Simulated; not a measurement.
An 18-atom cell of Bi2WO6 (Aea2) from a materials database: a relaxation of cell and atoms in a PAW code (r2SCAN). It starts from the PBE minimum.

```yaml
crystal:
  lattice:
    - [5.5673957501, 0.0, 0.0]
    - [0.0, 8.4206617123, 2.8073397475]
    - [0.0, -8.4206617123, 2.8073397475]
  atoms:
    - { symbol: Bi, position: [0.0271392777, 0.7263410946, 0.3780796193] }
    - { symbol: Bi, position: [0.9728607223, 0.3780796193, 0.7263410946] }
    - { symbol: Bi, position: [0.4728607223, 0.2263410946, 0.8780796193] }
    - { symbol: Bi, position: [0.5271392777, 0.8780796193, 0.2263410946] }
    - { symbol: W, position: [0.5, 0.5050294198, 0.5050294198] }
    - { symbol: W, position: [0.0, 0.0050294198, 0.0050294198] }
    - { symbol: O, position: [0.411602812, 0.5300384059, 0.3213497403] }
    - { symbol: O, position: [0.588397188, 0.3213497403, 0.5300384059] }
    - { symbol: O, position: [0.088397188, 0.0300384059, 0.8213497403] }
    - { symbol: O, position: [0.911602812, 0.8213497403, 0.0300384059] }
    - { symbol: O, position: [0.2391997718, 0.185334095, 0.2326279622] }
    - { symbol: O, position: [0.7608002282, 0.2326279622, 0.185334095] }
    - { symbol: O, position: [0.7650281241, 0.0154288405, 0.5157708323] }
    - { symbol: O, position: [0.2349718759, 0.5157708323, 0.0154288405] }
    - { symbol: O, position: [0.7349718759, 0.5154288405, 0.0157708323] }
    - { symbol: O, position: [0.2650281241, 0.0157708323, 0.5154288405] }
    - { symbol: O, position: [0.7391997718, 0.7326279622, 0.685334095] }
    - { symbol: O, position: [0.2608002282, 0.685334095, 0.7326279622] }
kpoints:
  mp_grid: { grid: [4, 4, 4] }
hamiltonian:
  xc: r2scan
scf:
  occupations: { method: fermi_dirac, width: 0.02 }
relax:
  f_tol: 0.005
  cell: {}
output:
  write_density: true
  write_potential: true
  elf: true
  volumetric_format: npy
```

Of the 12 recorded frames of the trajectory, 9 are shown, each with positions in Å and forces in eV/Å. The last, and any step after a large change of cell, is solved on a basis re-selected at its cell; pressure is positive in compression.

Step 1: energy 0.0 meV/atom from step 1, largest force component 0.311 eV/Å, pressure -5.08 GPa
```xyz
18
Lattice="5.5674 0.0000 0.0000 0.0000 8.4207 2.8073 0.0000 -8.4207 2.8073" Properties=species:S:1:pos:R:3:forces:R:3 pbc="T T T"
Bi    0.1511    2.9326    3.1005    0.1093    0.2516    0.1652
Bi    5.4163   -2.9326    3.1005   -0.1093   -0.2516    0.1652
Bi    2.6326   -5.4881    3.1005   -0.1093    0.2516    0.1652
Bi    2.9348    5.4881    3.1005    0.1093   -0.2516    0.1652
W     2.7837    0.0000    2.8356    0.0000    0.0000    0.3114
W     0.0000    0.0000    0.0282    0.0000    0.0000    0.3114
O     2.2916    1.7573    2.3901    0.0932   -0.2824    0.0390
O     3.2758   -1.7573    2.3901   -0.0932    0.2824    0.0390
O     0.4921   -6.6634    2.3901   -0.0932   -0.2824    0.0390
O     5.0753    6.6634    2.3901    0.0932    0.2824    0.0390
O     1.3317   -0.3982    1.1734   -0.2810    0.1441   -0.2411
O     4.2357    0.3982    1.1734    0.2810   -0.1441   -0.2411
O     4.2592   -4.2132    1.4913    0.0084    0.1452   -0.1187
O     1.3082    4.2132    1.4913   -0.0084   -0.1452   -0.1187
O     4.0919    4.2075    1.4913   -0.0084    0.1452   -0.1187
O     1.4755   -4.2075    1.4913    0.0084   -0.1452   -0.1187
O     4.1154    0.3982    3.9807   -0.2810   -0.1441   -0.2411
O     1.4520   -0.3982    3.9807    0.2810    0.1441   -0.2411
```

Step 2: energy -3.7 meV/atom from step 1, largest force component 0.426 eV/Å, pressure +3.21 GPa
```xyz
18
Lattice="5.4874 0.0000 0.0000 0.0000 8.1071 2.7547 0.0000 -8.1071 2.7547" Properties=species:S:1:pos:R:3:forces:R:3 pbc="T T T"
Bi    0.1221    2.7988    3.0050   -0.0998    0.0065   -0.1543
Bi    5.3653   -2.7988    3.0050    0.0998   -0.0065   -0.1543
Bi    2.6216   -5.3082    3.0050    0.0998    0.0065   -0.1543
Bi    2.8658    5.3082    3.0050   -0.0998   -0.0065   -0.1543
W     2.7437    0.0000    2.8147    0.0000    0.0000   -0.4265
W     0.0000    0.0000    0.0600    0.0000    0.0000   -0.4265
O     2.2668    1.7424    2.3653    0.1109   -0.2583    0.1768
O     3.2207   -1.7424    2.3653   -0.1109    0.2583    0.1768
O     0.4770   -6.3646    2.3653   -0.1109   -0.2583    0.1768
O     5.0105    6.3646    2.3653    0.1109    0.2583    0.1768
O     1.3247   -0.4044    1.1846    0.1536    0.0920    0.1996
O     4.1628    0.4044    1.1846   -0.1536   -0.0920    0.1996
O     4.1904   -4.0398    1.4313    0.0639   -0.1619   -0.0090
O     1.2970    4.0398    1.4313   -0.0639    0.1619   -0.0090
O     4.0407    4.0672    1.4313   -0.0639   -0.1619   -0.0090
O     1.4467   -4.0672    1.4313    0.0639    0.1619   -0.0090
O     4.0684    0.4044    3.9392    0.1536   -0.0920    0.1996
O     1.4191   -0.4044    3.9392   -0.1536    0.0920    0.1996
```

Step 3: energy -8.8 meV/atom from step 1, largest force component 0.170 eV/Å, pressure -0.09 GPa
```xyz
18
Lattice="5.5155 0.0000 0.0000 0.0000 8.2837 2.7677 0.0000 -8.2837 2.7677" Properties=species:S:1:pos:R:3:forces:R:3 pbc="T T T"
Bi    0.1385    2.8744    3.0299   -0.0086    0.0047   -0.0138
Bi    5.3769   -2.8744    3.0299    0.0086   -0.0047   -0.0138
Bi    2.6192   -5.4093    3.0299    0.0086    0.0047   -0.0138
Bi    2.8963    5.4093    3.0299   -0.0086   -0.0047   -0.0138
W     2.7577    0.0000    2.8172    0.0000    0.0000   -0.1697
W     0.0000    0.0000    0.0495    0.0000    0.0000   -0.1697
O     2.2871    1.7484    2.3739    0.0090    0.0465    0.0475
O     3.2284   -1.7484    2.3739   -0.0090   -0.0465    0.0475
O     0.4706   -6.5354    2.3739   -0.0090    0.0465    0.0475
O     5.0448    6.5354    2.3739    0.0090   -0.0465    0.0475
O     1.3286   -0.3868    1.1821    0.0380    0.0342    0.0651
O     4.1869    0.3868    1.1821   -0.0380   -0.0342    0.0651
O     4.2183   -4.1375    1.4434    0.0146    0.0294   -0.0138
O     1.2972    4.1375    1.4434   -0.0146   -0.0294   -0.0138
O     4.0549    4.1462    1.4434   -0.0146    0.0294   -0.0138
O     1.4606   -4.1462    1.4434    0.0146   -0.0294   -0.0138
O     4.0863    0.3868    3.9498    0.0380   -0.0342    0.0651
O     1.4292   -0.3868    3.9498   -0.0380    0.0342    0.0651
```

Question: Estimate where the relaxation ends.

Answer: The middle of the trajectory is left out here.
Step 4: energy -9.1 meV/atom from step 1, largest force component 0.134 eV/Å, pressure -0.02 GPa
```xyz
18
Lattice="5.5106 0.0000 0.0000 0.0000 8.2755 2.7677 0.0000 -8.2755 2.7677" Properties=species:S:1:pos:R:3:forces:R:3 pbc="T T T"
Bi    0.1367    2.8699    3.0264   -0.0015    0.0110   -0.0109
Bi    5.3739   -2.8699    3.0264    0.0015   -0.0110   -0.0109
Bi    2.6186   -5.4057    3.0264    0.0015    0.0110   -0.0109
Bi    2.8920    5.4057    3.0264   -0.0015   -0.0110   -0.0109
W     2.7553    0.0000    2.8160    0.0000    0.0000   -0.1338
W     0.0000    0.0000    0.0483    0.0000    0.0000   -0.1338
O     2.2934    1.7530    2.3794    0.0124    0.0371    0.0301
O     3.2171   -1.7530    2.3794   -0.0124   -0.0371    0.0301
O     0.4618   -6.5226    2.3794   -0.0124    0.0371    0.0301
O     5.0487    6.5226    2.3794    0.0124   -0.0371    0.0301
O     1.3287   -0.3770    1.1847    0.0568    0.0202    0.0586
O     4.1819    0.3770    1.1847   -0.0568   -0.0202    0.0586
O     4.2156   -4.1305    1.4392    0.0169    0.0115   -0.0110
O     1.2949    4.1305    1.4392   -0.0169   -0.0115   -0.0110
O     4.0502    4.1450    1.4392   -0.0169    0.0115   -0.0110
O     1.4603   -4.1450    1.4392    0.0169   -0.0115   -0.0110
O     4.0839    0.3770    3.9524    0.0568   -0.0202    0.0586
O     1.4266   -0.3770    3.9524   -0.0568    0.0202    0.0586
```

Step 8 (rejected): energy -9.7 meV/atom from step 1, largest force component 0.026 eV/Å, pressure -0.05 GPa
```xyz
18
Lattice="5.4958 0.0000 0.0000 0.0000 8.2810 2.7588 0.0000 -8.2810 2.7588" Properties=species:S:1:pos:R:3:forces:R:3 pbc="T T T"
Bi    0.1355    2.8695    3.0049    0.0003    0.0001   -0.0003
Bi    5.3603   -2.8695    3.0049   -0.0003   -0.0001   -0.0003
Bi    2.6124   -5.4115    3.0049   -0.0003    0.0001   -0.0003
Bi    2.8834    5.4115    3.0049    0.0003   -0.0001   -0.0003
W     2.7479    0.0000    2.8005    0.0000    0.0000    0.0263
W     0.0000    0.0000    0.0417    0.0000    0.0000    0.0263
O     2.3207    1.7735    2.3933    0.0041   -0.0073   -0.0060
O     3.1751   -1.7735    2.3933   -0.0041    0.0073   -0.0060
O     0.4272   -6.5075    2.3933   -0.0041   -0.0073   -0.0060
O     5.0686    6.5075    2.3933    0.0041    0.0073   -0.0060
O     1.3378   -0.3414    1.1864   -0.0106    0.0061   -0.0083
O     4.1579    0.3414    1.1864    0.0106   -0.0061   -0.0083
O     4.2094   -4.1300    1.4227    0.0007   -0.0005    0.0016
O     1.2864    4.1300    1.4227   -0.0007    0.0005    0.0016
O     4.0343    4.1510    1.4227   -0.0007   -0.0005    0.0016
O     1.4615   -4.1510    1.4227    0.0007    0.0005    0.0016
O     4.0857    0.3414    3.9452   -0.0106   -0.0061   -0.0083
O     1.4101   -0.3414    3.9452    0.0106    0.0061   -0.0083
```

Step 9: energy -9.7 meV/atom from step 1, largest force component 0.007 eV/Å, pressure +0.01 GPa
```xyz
18
Lattice="5.4954 0.0000 0.0000 0.0000 8.2806 2.7589 0.0000 -8.2806 2.7589" Properties=species:S:1:pos:R:3:forces:R:3 pbc="T T T"
Bi    0.1356    2.8690    3.0055   -0.0022    0.0069   -0.0001
Bi    5.3598   -2.8690    3.0055    0.0022   -0.0069   -0.0001
Bi    2.6121   -5.4116    3.0055    0.0022    0.0069   -0.0001
Bi    2.8833    5.4116    3.0055   -0.0022   -0.0069   -0.0001
W     2.7477    0.0000    2.8013    0.0000    0.0000   -0.0018
W     0.0000    0.0000    0.0424    0.0000    0.0000   -0.0018
O     2.3223    1.7735    2.3925   -0.0003   -0.0017    0.0014
O     3.1731   -1.7735    2.3925    0.0003    0.0017    0.0014
O     0.4254   -6.5071    2.3925    0.0003   -0.0017    0.0014
O     5.0700    6.5071    2.3925   -0.0003    0.0017    0.0014
O     1.3378   -0.3398    1.1865   -0.0001    0.0006    0.0011
O     4.1577    0.3398    1.1865    0.0001   -0.0006    0.0011
O     4.2094   -4.1298    1.4228    0.0000    0.0001   -0.0014
O     1.2861    4.1298    1.4228    0.0000   -0.0001   -0.0014
O     4.0338    4.1508    1.4228    0.0000    0.0001   -0.0014
O     1.4617   -4.1508    1.4228    0.0000   -0.0001   -0.0014
O     4.0855    0.3398    3.9454   -0.0001   -0.0006    0.0011
O     1.4100   -0.3398    3.9454    0.0001    0.0006    0.0011
```

Step 10 (rejected): energy -9.7 meV/atom from step 1, largest force component 0.009 eV/Å, pressure 0.00 GPa
```xyz
18
Lattice="5.4949 0.0000 0.0000 0.0000 8.2825 2.7590 0.0000 -8.2825 2.7590" Properties=species:S:1:pos:R:3:forces:R:3 pbc="T T T"
Bi    0.1351    2.8706    3.0060    0.0008   -0.0094   -0.0006
Bi    5.3598   -2.8706    3.0060   -0.0008    0.0094   -0.0006
Bi    2.6124   -5.4119    3.0060   -0.0008   -0.0094   -0.0006
Bi    2.8825    5.4119    3.0060    0.0008    0.0094   -0.0006
W     2.7475    0.0000    2.8003    0.0000    0.0000    0.0092
W     0.0000    0.0000    0.0413    0.0000    0.0000    0.0092
O     2.3219    1.7738    2.3925    0.0009    0.0001   -0.0018
O     3.1730   -1.7738    2.3925   -0.0009   -0.0001   -0.0018
O     0.4255   -6.5087    2.3925   -0.0009    0.0001   -0.0018
O     5.0694    6.5087    2.3925    0.0009   -0.0001   -0.0018
O     1.3377   -0.3396    1.1859   -0.0013   -0.0002   -0.0020
O     4.1572    0.3396    1.1859    0.0013    0.0002   -0.0020
O     4.2085   -4.1309    1.4235   -0.0002   -0.0004   -0.0002
O     1.2864    4.1309    1.4235    0.0002    0.0004   -0.0002
O     4.0338    4.1516    1.4235    0.0002   -0.0004   -0.0002
O     1.4611   -4.1516    1.4235   -0.0002    0.0004   -0.0002
O     4.0851    0.3396    3.9449   -0.0013    0.0002   -0.0020
O     1.4098   -0.3396    3.9449    0.0013   -0.0002   -0.0020
```

Step 11: energy -9.7 meV/atom from step 1, largest force component 0.001 eV/Å, pressure 0.00 GPa
```xyz
18
Lattice="5.4958 0.0000 0.0000 0.0000 8.2804 2.7591 0.0000 -8.2804 2.7591" Properties=species:S:1:pos:R:3:forces:R:3 pbc="T T T"
Bi    0.1355    2.8693    3.0055   -0.0012   -0.0009    0.0002
Bi    5.3602   -2.8693    3.0055    0.0012    0.0009    0.0002
Bi    2.6123   -5.4111    3.0055    0.0012   -0.0009    0.0002
Bi    2.8834    5.4111    3.0055   -0.0012    0.0009    0.0002
W     2.7479    0.0000    2.8015    0.0000    0.0000   -0.0003
W     0.0000    0.0000    0.0425    0.0000    0.0000   -0.0003
O     2.3225    1.7734    2.3926   -0.0004   -0.0004    0.0001
O     3.1733   -1.7734    2.3926    0.0004    0.0004    0.0001
O     0.4254   -6.5070    2.3926    0.0004   -0.0004    0.0001
O     5.0703    6.5070    2.3926   -0.0004    0.0004    0.0001
O     1.3376   -0.3398    1.1867    0.0003    0.0004    0.0002
O     4.1581    0.3398    1.1867   -0.0003   -0.0004    0.0002
O     4.2094   -4.1299    1.4228    0.0001   -0.0003   -0.0003
O     1.2863    4.1299    1.4228   -0.0001    0.0003   -0.0003
O     4.0342    4.1506    1.4228   -0.0001   -0.0003   -0.0003
O     1.4616   -4.1506    1.4228    0.0001    0.0003   -0.0003
O     4.0855    0.3398    3.9458    0.0003   -0.0004    0.0002
O     1.4102   -0.3398    3.9458   -0.0003    0.0004    0.0002
```

Step 12: energy -9.3 meV/atom from step 1, largest force component 0.001 eV/Å, pressure +0.02 GPa
```xyz
18
Lattice="5.4958 0.0000 0.0000 0.0000 8.2804 2.7591 0.0000 -8.2804 2.7591" Properties=species:S:1:pos:R:3:forces:R:3 pbc="T T T"
Bi    0.1355    2.8693    3.0055   -0.0014   -0.0011    0.0001
Bi    5.3602   -2.8693    3.0055    0.0014    0.0011    0.0001
Bi    2.6123   -5.4111    3.0055    0.0014   -0.0011    0.0001
Bi    2.8834    5.4111    3.0055   -0.0014    0.0011    0.0001
W     2.7479    0.0000    2.8015    0.0000    0.0000   -0.0012
W     0.0000    0.0000    0.0425    0.0000    0.0000   -0.0012
O     2.3225    1.7734    2.3926   -0.0005   -0.0001    0.0002
O     3.1733   -1.7734    2.3926    0.0005    0.0001    0.0002
O     0.4254   -6.5070    2.3926    0.0005   -0.0001    0.0002
O     5.0703    6.5070    2.3926   -0.0005    0.0001    0.0002
O     1.3376   -0.3398    1.1867    0.0010    0.0002    0.0007
O     4.1581    0.3398    1.1867   -0.0010   -0.0002    0.0007
O     4.2094   -4.1299    1.4228   -0.0001   -0.0004   -0.0004
O     1.2863    4.1299    1.4228    0.0001    0.0004   -0.0004
O     4.0342    4.1506    1.4228    0.0001   -0.0004   -0.0004
O     1.4616   -4.1506    1.4228   -0.0001    0.0004   -0.0004
O     4.0855    0.3398    3.9458    0.0010   -0.0002    0.0007
O     1.4102   -0.3398    3.9458   -0.0010    0.0002    0.0007
```

In 11 steps the volume changed by -4.6 %; between the first SCF and the last, each on a basis chosen for its cell, the energy fell by 9.3 meV an atom. Final cell: it is orthorhombic, Aea2 (No. 41); a = 5.496 Å, b = 16.561 Å, c = 5.518 Å in the conventional setting, 13.95 Å³ an atom. Around Bi lie 6 O at 2.18–2.59 Å; around W lie 6 O at 1.79–2.17 Å; around O lie 1 W at 1.87 Å and 2 Bi at 2.43–2.52 Å; around O lie 2 W at 1.79–2.17 Å; around O lie 4 Bi at 2.18–2.59 Å.

It took 56 s on 1 × NVIDIA H100 80GB HBM3 with 2 threads of AMD EPYC 7R13 Processor (Zen 3), on a shared host, load about 3.2 per core; peak host memory 1.9 GiB.

Calculated for a static, non-magnetic cell.
